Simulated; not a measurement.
# Nb (Im-3m): notebook

One crystal, Nb, is run at these levels: PBEsol; tasks: relaxation of cell and atoms.

Everything below comes from runs of the program. Logs are shortened: lines on timing, memory, paths and dates and some standing lists are left out, and cuts for length are marked.

### 1 The crystal as given

The structure is cubic, space group Im-3m (No. 229). The conventional cell has a = 3.328 Å, b = 3.328 Å, c = 3.328 Å, α = 90.00°, β = 90.00°, γ = 90.00°. Nb (site symmetry m-3m) has 8 Nb at 2.88 Å as nearest neighbours.

### 2 Relaxation of cell and atoms, PBEsol, target pressure 10 GPa, at which the enthalpy is minimised

Input file input.yaml:

```yaml
crystal:
  lattice:
    - [-1.66395, 1.66395, 1.66395]
    - [1.66395, -1.66395, 1.66395]
    - [1.66395, 1.66395, -1.66395]
  atoms:
    - { symbol: Nb, position: [0.0, 0.0, 0.0] }
hamiltonian:
  xc: pbesol
  pseudopotentials: { kind: paw }
kpoints:
  mp_grid: { grid: [11, 11, 11] }
scf:
  occupations: { method: fermi_dirac, width: 0.05 }
output:
  forces: true
  stress: true
  eigenvalues: true
  write_density: true
  write_potential: true
  elf: true
  volumetric_format: npy
relax:
  f_tol: 0.01
  max_steps: 40
  cell: { stress_tol: 0.05, p_target: 10.0 }
```

Potentials or basis: built-in PAW.

Command:

```bash
$ dft run input.yaml --threads 2 --pin off --max-ram 5632MiB --backend cpu --events-out ev --progress --plain --runs-dir out
```

The log of the run:

```text
Warning: RAYON_NUM_THREADS=2 ignored (pool sized by the plan → 2); use --threads N
Engine: dft, aarch64-unknown-linux-gnu
Pseudopotentials: kind: paw
Pseudopotential: Nb, paw, valence charge 13, recommended cutoff 420 eV (normal), Nb.paw
Functional definition: PBEsol
  exchange = pbesol_x
  correlation = pbesol_c
Crystal: 1 atoms, lattice volume = 18.428 Å³
Basis set: ecut = 420 eV, 369 PW (Γ), exchange–correlation on 40×40×40 points (8 copies of the dense FFT grid, shifted against one another)
Bands: 11, of which v1, the nominal top of the filled ones, is band 7 counted from 1 (6 counted from 0)
Symmetry: 48 space group operations
Space group: Im-3m (ITA 229), of the structure as read, at distance tolerance 2.6e-5 Å
k-points: 56 of 1331
Non-local potential: Nb, projectors of the file, l = 0: 3, l = 1: 2, l = 2: 2, l = 3: 1
PAW form: soft (Blöchl's): semilocal exchange-correlation on the pseudo side does not see the compensation charge
PAW frozen core: Nb, regenerated for the run's functional, and the local potential with it (the file was generated under x = pbe(κ = 0.804, μ = 0.2195149727645171), c = pbe(β = 0.06672455060314922))
PAW one-centre angular grid: Nb, 590 points (default); XC on 64 Gauss nodes
Initial density: superposition of atomic densities (neutral atoms: chi_scale 0, normalization atom), corrected by the library's trained network
Initial wavefunctions: pseudopotential atomic-orbital guess
Functional: x = pbesol(κ = 0.804, μ = 0.12345679012345678), c = pbesol(β = 0.046)
SCF iter   1: F=—  HF=-4495.430292 eV  |F-HF|=—  |Δ(HF+E_count)|=         —  Δρ=5.92e-3  dr2=6.11e-3  ethr=1.77e-3  ⟨swp⟩=5.0  Hψ=3577  notcnv=0
preconditioner: auto → none  [metal: Δε(μ)=0.021 eV  Ē_g=7.468 eV  σ=0.050 eV  W_gap=0.10  n_scr=0 (ndim 8)  ℏωp=19.3 eV  f_vac=0.000  D(μ)=1.71/eV (n_scr^D=18)]
SCF iter   2: F=—  HF=-4495.428191 eV  |F-HF|=—  |Δ(HF+E_count)|=   2.10e-3  Δρ=1.90e-3  dr2=2.36e-4  ethr=4.70e-5  ⟨swp⟩=2.7  Hψ=1507  notcnv=0  defer=4
SCF iter   3: F=—  HF=-4495.428144 eV  |F-HF|=—  |Δ(HF+E_count)|=   4.70e-5  Δρ=7.09e-4  dr2=3.19e-5  ethr=1.82e-6  ⟨swp⟩=1.0  Hψ=609  notcnv=0  defer=4
SCF iter   4: F=—  HF=-4495.428138 eV  |F-HF|=—  |Δ(HF+E_count)|=   5.93e-6  Δρ=2.91e-5  dr2=5.72e-8  ethr=2.45e-7  ⟨swp⟩=1.8  Hψ=858  notcnv=0  defer=4
iter 5 did not close the SCF: its close was put off for the readings that it lacked (scf_convergence_deferred on its scf_iter line)
SCF iter   5: F=-4495.428138 eV  HF=-4495.428138 eV  |F-HF|=7.68e-10  |Δ(HF+E_count)|=   6.61e-8  Δρ=2.74e-6  dr2=1.18e-9  ethr=4.40e-10  ⟨swp⟩=2.0  Hψ=780  notcnv=0  defer=4
SCF iter   6: F=-4495.428138 eV  HF=-4495.428138 eV  |F-HF|=1.82e-12  |Δ(HF+E_count)|=  3.75e-10  Δρ=1.70e-7  dr2=1.10e-12  ethr=9.10e-12  ⟨swp⟩=4.4  Hψ=2918  notcnv=0
SCF 1 converged in 6 iterations: F = -4495.428138 eV  dr2 = 1.10e-12
relax step   1: F+E_penalty+E_count = -4495.42813819 eV  Δ(F+E_penalty+E_count) = +0.000e0 eV  max|allowed force component| = 0.000e0 eV/Å  Δτ_max = 0.0000 Å  P = -7.791 GPa  Ω = 18.428 Å³  (6 SCF iters, accepted)
Crystal: 1 atoms, lattice volume = 15.862 Å³
Basis set: ecut = 420 eV, 321 PW (Γ), exchange–correlation on 40×40×40 points (8 copies of the dense FFT grid, shifted against one another)
Initial density: handed on by an earlier stage of this run
Initial wavefunctions: those handed on with the density
iter 1 solved again at ethr=1.82e-5 eV; its pass at ethr=3.10e-3 eV (dr2=2.36e-3 eV) is discarded
SCF iter   1: F=—  HF=-4495.339316 eV  |F-HF|=—  |Δ(HF+E_count)|=         —  Δρ=5.69e-3  dr2=2.29e-3  ethr=1.82e-5  ⟨swp⟩=1.5  Hψ=4791  notcnv=0
preconditioner: auto → none  [metal: Δε(μ)=0.018 eV  Ē_g=8.587 eV  σ=0.050 eV  W_gap=0.09  n_scr=0 (ndim 8)  ℏωp=20.8 eV  f_vac=0.000  D(μ)=1.99/eV (n_scr^D=18)]
SCF iter   2: F=—  HF=-4495.339959 eV  |F-HF|=—  |Δ(HF+E_count)|=   6.43e-4  Δρ=2.34e-3  dr2=2.57e-4  ethr=1.76e-5  ⟨swp⟩=2.7  Hψ=921  notcnv=0
SCF iter   3: F=—  HF=-4495.340307 eV  |F-HF|=—  |Δ(HF+E_count)|=   3.48e-4  Δρ=5.70e-4  dr2=1.70e-5  ethr=1.98e-6  ⟨swp⟩=1.0  Hψ=616  notcnv=0
SCF iter   4: F=—  HF=-4495.340323 eV  |F-HF|=—  |Δ(HF+E_count)|=   1.65e-5  Δρ=2.66e-5  dr2=2.01e-8  ethr=7.69e-10  ⟨swp⟩=7.0  Hψ=4398  notcnv=0
SCF iter   5: F=-4495.340323 eV  HF=-4495.340323 eV  |F-HF|=2.28e-10  |Δ(HF+E_count)|=   1.03e-9  Δρ=3.29e-6  dr2=6.26e-10  ethr=1.55e-10  ⟨swp⟩=4.7  Hψ=2977  notcnv=0
SCF 2 converged in 5 iterations: F = -4495.340323 eV  dr2 = 6.26e-10
relax step   2: F+E_penalty+E_count = -4495.34032337 eV  Δ(F+E_penalty+E_count) = +8.781e-2 eV  max|allowed force component| = 0.000e0 eV/Å  Δτ_max = 0.0000 Å  P = +21.661 GPa  Ω = 15.862 Å³  energy of the carried Pulay correction = +3.541e-4 eV  (5 SCF iters, dr2 threshold 1.00e-7 eV, accepted)
Crystal: 1 atoms, lattice volume = 16.788 Å³
iter 1 solved again at ethr=4.49e-6 eV; its pass at ethr=3.10e-3 eV (dr2=5.84e-4 eV) is discarded
SCF iter   1: F=—  HF=-4495.427397 eV  |F-HF|=—  |Δ(HF+E_count)|=         —  Δρ=2.22e-3  dr2=5.22e-4  ethr=4.49e-6  ⟨swp⟩=1.4  Hψ=4495  notcnv=0
preconditioner: auto → none  [metal: Δε(μ)=0.035 eV  Ē_g=8.145 eV  σ=0.050 eV  W_gap=0.17  n_scr=0 (ndim 8)  ℏωp=20.3 eV  f_vac=0.000  D(μ)=1.92/eV (n_scr^D=18)]
SCF iter   2: F=—  HF=-4495.427432 eV  |F-HF|=—  |Δ(HF+E_count)|=   3.54e-5  Δρ=7.85e-4  dr2=2.93e-5  ethr=4.01e-6  ⟨swp⟩=2.9  Hψ=937  notcnv=0
SCF iter   3: F=—  HF=-4495.427487 eV  |F-HF|=—  |Δ(HF+E_count)|=   5.50e-5  Δρ=2.60e-4  dr2=3.22e-6  ethr=2.25e-7  ⟨swp⟩=1.0  Hψ=616  notcnv=0
SCF iter   4: F=-4495.427493 eV  HF=-4495.427493 eV  |F-HF|=1.31e-9  |Δ(HF+E_count)|=   6.11e-6  Δρ=5.12e-6  dr2=1.17e-9  ethr=7.69e-10  ⟨swp⟩=6.4  Hψ=3148  notcnv=0
SCF 3 converged in 4 iterations: F = -4495.427493 eV  dr2 = 1.17e-9
relax step   3: F+E_penalty+E_count = -4495.42749349 eV  Δ(F+E_penalty+E_count) = -8.717e-2 eV  max|allowed force component| = 0.000e0 eV/Å  Δτ_max = 0.0000 Å  P = +9.000 GPa  Ω = 16.788 Å³  energy of the carried Pulay correction = +2.205e-4 eV  (4 SCF iters, dr2 threshold 1.00e-7 eV, accepted)
Crystal: 1 atoms, lattice volume = 16.711 Å³
iter 1 solved again at ethr=2.21e-8 eV; its pass at ethr=3.10e-3 eV (dr2=2.88e-6 eV) is discarded
SCF iter   1: F=—  HF=-4495.422948 eV  |F-HF|=—  |Δ(HF+E_count)|=         —  Δρ=1.80e-4  dr2=2.99e-6  ethr=2.21e-8  ⟨swp⟩=2.0  Hψ=4289  notcnv=0
preconditioner: auto → none  [metal: Δε(μ)=0.048 eV  Ē_g=8.176 eV  σ=0.050 eV  W_gap=0.23  n_scr=0 (ndim 8)  ℏωp=20.3 eV  f_vac=0.000  D(μ)=1.92/eV (n_scr^D=18)]
SCF iter   2: F=—  HF=-4495.422949 eV  |F-HF|=—  |Δ(HF+E_count)|=   5.47e-7  Δρ=6.77e-5  dr2=2.29e-7  ethr=2.21e-8  ⟨swp⟩=2.8  Hψ=920  notcnv=0
SCF iter   3: F=-4495.422949 eV  HF=-4495.422949 eV  |F-HF|=2.98e-8  |Δ(HF+E_count)|=   3.46e-7  Δρ=2.06e-5  dr2=2.19e-8  ethr=7.69e-10  ⟨swp⟩=7.4  Hψ=3250  notcnv=0
SCF 4 converged in 3 iterations: F = -4495.422949 eV  dr2 = 2.19e-8
relax step   4: F+E_penalty+E_count = -4495.42294901 eV  Δ(F+E_penalty+E_count) = +4.544e-3 eV  max|allowed force component| = 0.000e0 eV/Å  Δτ_max = 0.0000 Å  P = +9.955 GPa  Ω = 16.711 Å³  energy of the carried Pulay correction = +2.313e-4 eV  (3 SCF iters, dr2 threshold 1.00e-7 eV, accepted)
Initial wavefunctions: pseudopotential atomic-orbital guess (no wavefunctions were taken with the density)
iter 1 solved again at ethr=9.93e-9 eV; its pass at ethr=3.10e-3 eV (dr2=1.29e-6 eV) is discarded
SCF iter   1: F=—  HF=-4495.422732 eV  |F-HF|=—  |Δ(HF+E_count)|=         —  Δρ=1.19e-4  dr2=3.12e-7  ethr=9.93e-9  ⟨swp⟩=3.1  Hψ=5479  notcnv=0
preconditioner: auto → none  [metal: Δε(μ)=0.048 eV  Ē_g=8.176 eV  σ=0.050 eV  W_gap=0.22  n_scr=0 (ndim 8)  ℏωp=20.3 eV  f_vac=0.000  D(μ)=1.92/eV (n_scr^D=18)]
SCF iter   2: F=—  HF=-4495.422733 eV  |F-HF|=—  |Δ(HF+E_count)|=   2.88e-7  Δρ=5.67e-5  dr2=5.89e-8  ethr=2.40e-9  ⟨swp⟩=2.0  Hψ=849  notcnv=0
SCF iter   3: F=—  HF=-4495.422733 eV  |F-HF|=—  |Δ(HF+E_count)|=   6.23e-8  Δρ=6.15e-6  dr2=1.32e-9  ethr=4.53e-10  ⟨swp⟩=2.0  Hψ=976  notcnv=0
SCF iter   4: F=—  HF=-4495.422733 eV  |F-HF|=—  |Δ(HF+E_count)|=  9.78e-10  Δρ=1.43e-6  dr2=6.22e-11  ethr=1.01e-11  ⟨swp⟩=2.2  Hψ=924  notcnv=0
SCF iter   5: F=-4495.422733 eV  HF=-4495.422733 eV  |F-HF|=0.00e0  |Δ(HF+E_count)|=  6.18e-11  Δρ=1.22e-7  dr2=4.40e-13  ethr=1.00e-12  ⟨swp⟩=4.9  Hψ=2068  notcnv=0
SCF 5 converged in 5 iterations: F = -4495.422733 eV  dr2 = 4.40e-13
relax step   5: F+E_penalty+E_count = -4495.42273259 eV  Δ(F+E_penalty+E_count) = +2.164e-4 eV  max|allowed force component| = 0.000e0 eV/Å  Δτ_max = 0.0000 Å  P = +9.951 GPa  Ω = 16.711 Å³  stress off target by 4.87e-2 GPa  SCF on the basis re-selected at this cell (its energy is not comparable with the rows above)  (5 SCF iters)
basis re-selected at this cell: Δ(F+E_penalty+E_count) = +2.164e-4 eV, ΔP = -0.004 GPa vs the last step (what re-selecting the basis moved, of the pressure what is left beyond the Pulay correction that the steps carried, after the strain that the cell walked since its last selection, with what the two solves' SCF thresholds leave and, on support functions, any second-order correction that the steps lacked; it is no measure of the basis error at this ecutwfc). This SCF's stress stands 4.87e-2 GPa from its target on what of the cell is left free (relax.cell.stress_tol is 5.00e-2 GPa) and its largest allowed force component is 0.00e0 eV/Å (relax.f_tol is 1.00e-2 eV/Å): within both
SCF converged after 5 iterations
Free energy (F): -4495.422733 eV
Harris-Foulkes:  -4495.422733 eV  (|F-HF|=0.00e0)
Internal energy: -4495.407036 eV  (E = F + TS)
E sigma→0 (E₀):  -4495.414884 eV
Entropy (-TS):   -0.015697 eV (-15.697 meV/atom)
Fermi energy:    19.204739 eV
--- Per-component energies (eV) ---
  E_band       = -47.495296
  E_kinetic    = 398.269007
  E_local      = -650.664913  (includes V_loc(G=0)·N_el)
  E_nonlocal   = 122.121490
  E_hartree    = 203.081347
  E_xc         = -175.611699
  E_vxc        = -214.008735  (∫ρ·V_xc dr)
  E_paw        = -3018.081362  (= ΣΔE_a)
  E_vpaw       = -109.374849  (= ΣTr[D̂ρ^β])
  E_aug_tail   = 0.000007  (compensation charges beyond the density's cutoff)
  E_ewald      = -1374.709622
  E_core_change = 0.188709  (= ΣΔE_core)
  E_smearing   = -0.015697  (= −TS)
  E_closure    = -0.000000  (closes the sum)
  Σ components = -4495.422733   (vs F -4495.422733, Δ=0.00e0)
--- Forces (eV/Å), atoms counted from 1 ---
  atom   1  Nb     0.00000000    -0.00000000     0.00000000
  max |Σ_I F_I| component: 8.22e-33 eV/Å
--- Stress (GPa, compression-positive) ---
        9.951344      -0.000000       0.000000
       -0.000000       9.951344       0.000000
        0.000000      -0.000000       9.951344
  P = ⅓ Tr σ = 9.9513 GPa (99.513 kbar)
--- Band table (eV; the first three rows and the last of 56) ---
  k-point 0: bands = ["-34.9264", "-10.0745", "-10.0745", "-10.0745", "13.1831", "19.5690", "19.5690", "19.5690", "22.7334", "22.7334", "33.5421"]
  k-point 1: bands = ["-34.9005", "-10.2236", "-10.1190", "-10.0760", "13.5506", "19.3384", "19.5043", "19.9296", "22.3977", "22.7333", "33.8467"]
  k-point 2: bands = ["-34.8305", "-10.6116", "-10.2368", "-10.0803", "14.4835", "18.7807", "19.2247", "20.9742", "22.0586", "22.7811", "34.2946"]
  k-point 55: bands = ["-34.3695", "-11.2452", "-11.2170", "-11.2170", "15.1344", "15.2067", "24.7143", "24.7143", "25.2209", "28.5000", "29.8287"]
--- Relaxed structure (4 steps of the walk, 4 accepted, 1 SCFs on fresh bases) ---
  F+E_penalty+E_count = -4495.42273259 eV   max|allowed force component| = 0.000e0 eV/Å   (the final SCF, on the basis selected at the relaxed cell)
  cell:  # Å, volume = 16.7106 Å³
    - [-1.61056203007823, 1.61056203007823, 1.61056203007823]
    - [1.61056203007823, -1.61056203007823, 1.61056203007823]
    - [1.61056203007823, 1.61056203007823, -1.61056203007823]
  atoms:
    - { symbol: Nb, position: [0.0, 0.0, 0.0] }
```

Run time: 3.8 s. Hardware: 2 threads of Arm Neoverse N1, shared host; peak memory 0.27 GiB.

Results:

```yaml
Free_energy: -4495.4227 eV
Relaxed_volume: 16.71 Å³/atom
Relaxed_cell: a = 2.790 Å, b = 2.790 Å, c = 2.790 Å, α = 109.47°, β = 109.47°, γ = 109.47°
Space_group_after_relaxing_to_0.05_Å: Im-3m (No. 229)
Energy_change_on_relaxing_the_enthalpy_is_what_falls: +5.4 meV/atom
Ionic_steps: 5
Pressure_after_relaxing: 10.0 GPa
Band_gap_on_the_k_mesh: none (metal or under the smearing width)
```

The path:
| step | energy change (eV) | largest force (eV/Å) | volume (Å³) |
| --- | --- | --- | --- |
| 1 | 0.0000 | 0.0000 | 18.43 |
| 2 | 0.0878 | 0.0000 | 15.86 |
| 3 | 0.0006 | 0.0000 | 16.79 |
| 4 | 0.0052 | 0.0000 | 16.71 |
| 5 | 0.0054 | 0.0000 | 16.71 |

Final structure:
```
Nb
1.0
    -1.61056    1.61056    1.61056
     1.61056   -1.61056    1.61056
     1.61056    1.61056   -1.61056
Nb
1
Direct
  0.00000 0.00000 0.00000
```

Caveat: the plane-wave basis is chosen anew once the cell has moved, so the energies of steps on either side of that aren't comparable; the PAW data sets come from PBE, with cores solved anew for the run's functional, which leaves a small shift of forces and pressure.

### 3 Relaxation of cell and atoms, PBEsol, target pressure 20 GPa, at which the enthalpy is minimised

Changes to input.yaml since step 2:

```diff
@@ -18,6 +18,2 @@
   eigenvalues: true
-  write_density: true
-  write_potential: true
-  elf: true
-  volumetric_format: npy
 relax:
@@ -25,2 +21,2 @@
   max_steps: 40
-  cell: { stress_tol: 0.05, p_target: 10.0 }
+  cell: { stress_tol: 0.05, p_target: 20.0 }
```

Potentials or basis: built-in PAW.

Command:

```bash
$ dft run input.yaml --threads 2 --pin off --max-ram 5632MiB --backend cpu --events-out ev --progress --plain --runs-dir out
```

Run time: 3.5 s. Hardware: 2 threads of Arm Neoverse N1, shared host; peak memory 0.27 GiB.

Results (log left out):

```yaml
Free_energy: -4495.3545 eV
Relaxed_volume: 15.97 Å³/atom
Relaxed_cell: a = 2.748 Å, b = 2.748 Å, c = 2.748 Å, α = 109.47°, β = 109.47°, γ = 109.47°
Space_group_after_relaxing_to_0.05_Å: Im-3m (No. 229)
Energy_change_on_relaxing_the_enthalpy_is_what_falls: +73.6 meV/atom
Ionic_steps: 5
Pressure_after_relaxing: 20.0 GPa
Band_gap_on_the_k_mesh: none (metal or under the smearing width)
```

The path:
| step | energy change (eV) | largest force (eV/Å) | volume (Å³) |
| --- | --- | --- | --- |
| 1 | 0.0000 | 0.0000 | 18.43 |
| 2 | 0.0878 | 0.0000 | 15.86 |
| 3 | 0.0716 | 0.0000 | 15.99 |
| 4 | 0.0733 | 0.0000 | 15.97 |
| 5 | 0.0736 | 0.0000 | 15.97 |

Final structure:
```
CELL_PARAMETERS angstrom
-1.58653 1.58653 1.58653
1.58653 -1.58653 1.58653
1.58653 1.58653 -1.58653
ATOMIC_POSITIONS crystal
Nb 0.00000 0.00000 0.00000
```

Levels at points of the mesh, in eV from the Fermi level:
```
           k point  band 2  band 3  band 4  band 5  band 6  band 7  band 8  band 9  band 10  band 11
(0.00, 0.00, 0.00)  -29.14  -29.14  -29.14   -6.09    0.32    0.32    0.32    3.64     3.64    14.41
```

Caveat: the plane-wave basis is chosen anew once the cell has moved, so the energies of steps on either side of that aren't comparable; the PAW data sets come from PBE, with cores solved anew for the run's functional, which leaves a small shift of forces and pressure.

### 4 Relaxation of cell and atoms, PBEsol, target pressure 30 GPa, at which the enthalpy is minimised

Changes to input.yaml since step 3:

```diff
@@ -18,2 +18,6 @@
   eigenvalues: true
+  write_density: true
+  write_potential: true
+  elf: true
+  volumetric_format: npy
 relax:
@@ -21,2 +25,2 @@
   max_steps: 40
-  cell: { stress_tol: 0.05, p_target: 20.0 }
+  cell: { stress_tol: 0.05, p_target: 30.0 }
```

Command:

```bash
$ dft run input.yaml --threads 2 --pin off --max-ram 5632MiB --backend cpu --events-out ev --progress --plain --runs-dir out
```

It took 3.8 s on 2 threads of Arm Neoverse N1, shared host; peak memory 0.27 GiB.

Results (log left out):

- Free energy: -4495.2565 eV
- Relaxed volume: 15.34 Å³/atom
- Relaxed cell: a = 2.711 Å, b = 2.711 Å, c = 2.711 Å, α = 109.47°, β = 109.47°, γ = 109.47°
- Space group after relaxing (to 0.05 Å): Im-3m (No. 229)
- Energy change on relaxing (the enthalpy is what falls): +171.7 meV/atom
- Ionic steps: 5
- Pressure after relaxing: 30.0 GPa
- Band gap on the k mesh: none (metal or under the smearing width)

Step by step:
| step | energy change (eV) | largest force (eV/Å) | volume (Å³) |
| --- | --- | --- | --- |
| 1 | 0.0000 | 0.0000 | 18.43 |
| 2 | 0.0878 | 0.0000 | 15.86 |
| 3 | 0.1866 | 0.0000 | 15.26 |
| 4 | 0.1713 | 0.0000 | 15.34 |
| 5 | 0.1717 | 0.0000 | 15.34 |

Final structure:
```
Nb
1.0
    -1.56533    1.56533    1.56533
     1.56533   -1.56533    1.56533
     1.56533    1.56533   -1.56533
Nb
1
Direct
  0.00000 0.00000 0.00000
```

Levels at points of the mesh, in eV from the Fermi level:
| k point | band 4 | band 5 | band 6 | band 7 | band 8 | band 9 |
| --- | --- | --- | --- | --- | --- | --- |
| (0.00, 0.00, 0.00) | -29.01 | -6.15 | 0.26 | 0.26 | 0.26 | 3.73 |

Caveat: the volume moved by over 15 %; the plane-wave basis is chosen anew once the cell has moved, so the energies of steps on either side of that aren't comparable; the PAW data sets come from PBE, with cores solved anew for the run's functional, which leaves a small shift of forces and pressure.

### 5 Summary

```tsv
cell	target pressure (GPa)	gap on the mesh (eV)	pressure (GPa)
relaxed to 10 GPa	10	none	10.0
relaxed to 20 GPa	20	none	20.0
relaxed to 30 GPa	30	none	30.0
```

Alike in all rows: task relaxation of cell and atoms; level PBEsol; potentials or basis built-in PAW; no spin polarisation; k mesh 11 × 11 × 11; cutoff (eV) 420; smearing fermi-dirac 0.05 eV.

Caveats: the plane-wave basis is chosen anew once the cell has moved, so the energies of steps on either side of that aren't comparable; the PAW data sets come from PBE, with cores solved anew for the run's functional, which leaves a small shift of forces and pressure; the volume moved by over 15 % (some runs).

Total energies depend on the potentials used, so only differences within one code and one set of settings carry meaning.
